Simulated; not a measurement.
The cell is MgZn2O3 (P-3m1) from a database structure; cell and atoms were relaxed with r2SCAN. Space group P-3m1 (No. 164), trigonal; conventional cell a = 3.006 Å, c = 7.343 Å, 9.58 Å³ an atom. Mg is surrounded by 6 O at 2.10 Å; Zn is surrounded by 6 O at 2.13–2.14 Å; O is surrounded by 3 Mg at 2.10 Å and 3 Zn at 2.14 Å; O is surrounded by 6 Zn at 2.13 Å.

```cif
data_structure
_symmetry_space_group_name_H-M 'P 1'
_symmetry_Int_Tables_number 1
_cell_length_a 3.0057
_cell_length_b 3.0057
_cell_length_c 7.3429
_cell_angle_alpha 90.000
_cell_angle_beta 90.000
_cell_angle_gamma 120.000
_cell_volume 57.45
loop_
_atom_site_label
_atom_site_type_symbol
_atom_site_fract_x
_atom_site_fract_y
_atom_site_fract_z
_atom_site_occupancy
Mg1 Mg 0.00000 0.00000 0.00000 1
Zn1 Zn 0.33333 0.66667 0.66829 1
Zn2 Zn 0.66667 0.33333 0.33171 1
O1 O 0.33333 0.66667 0.16137 1
O2 O 0.66667 0.33333 0.83863 1
O3 O 0.00000 0.00000 0.50000 1
```

3 runs of a PAW code on this cell differ in the functional (and in the settings that go with it). Levels are in eV from each run's valence top; v1 is the last filled band, c1 the first empty one.

Run A, mean stress 0.0 GPa (compression positive):
```tsv
point	v4	v3	v2	v1	c1	c2
Γ	-0.95	-0.95	0.00	0.00	2.62	6.38
M	-1.65	-1.20	-0.72	-0.33	6.20	7.85
K	-2.64	-1.08	-1.08	-0.54	8.31	8.31
A	-0.59	-0.59	-0.11	-0.11	3.89	4.96
L	-2.14	-1.56	-0.16	-0.12	6.59	6.93
H	-2.09	-1.38	-1.38	-0.85	8.46	8.46
```

Run B, mean stress +1.0 GPa (compression positive):
```tsv
point	v4	v3	v2	v1	c1	c2
Γ	-0.89	-0.88	0.00	0.00	4.21	8.10
M	-1.75	-1.21	-0.85	-0.38	7.99	9.46
K	-3.04	-1.14	-1.14	-0.62	10.20	10.20
A	-0.51	-0.51	-0.11	-0.11	5.55	6.58
L	-2.21	-1.61	-0.18	-0.15	8.32	8.58
H	-2.34	-1.48	-1.48	-0.97	10.39	10.39
```

Run C, mean stress +0.5 GPa (compression positive):
```tsv
point	v4	v3	v2	v1	c1	c2
Γ	-0.88	-0.87	0.00	0.00	3.76	7.62
M	-1.74	-1.20	-0.85	-0.38	7.53	8.97
K	-3.05	-1.14	-1.14	-0.62	9.75	9.75
A	-0.50	-0.50	-0.11	-0.11	5.08	6.11
L	-2.20	-1.60	-0.19	-0.15	7.85	8.11
H	-2.35	-1.48	-1.48	-0.98	9.94	9.94
```

Task: Match the runs to r2SCAN, HSE06, DDH-PBE0.

Result: A is r2SCAN, B is DDH-PBE0, C is HSE06. In order of the gap: r2SCAN 2.62, HSE06 3.76, DDH-PBE0 4.21 eV. The stress vanishes for r2SCAN, which relaxed the cell.

No spin polarisation and no zero-point or thermal motion.

The program warns that its thresholds are loose for a hybrid's stress.

The meshes of the hybrids are coarse, so their gaps aren't converged to the digits shown.

Run times: 7 timed runs behind this (inputs of 6 atoms) took 1.8 to 70 s of wall time each (median 10 s), on 4 threads of Intel Xeon 6975P-C (Granite Rapids). Among them: PBE band structure, 1.8 s; r2SCAN single point, 2.9 s; PBE relaxation, 6.8 s; r2SCAN relaxation, 10 s; HSE06 single point, 20 s. Launch command: `dft run input.yaml --threads 4 --pin off --max-ram 5529MiB --backend cpu --events-out ev --progress --plain --runs-dir out`. The times give a sense of scale, and aren't a controlled comparison. The hosts were shared with other jobs. The program was a development build.
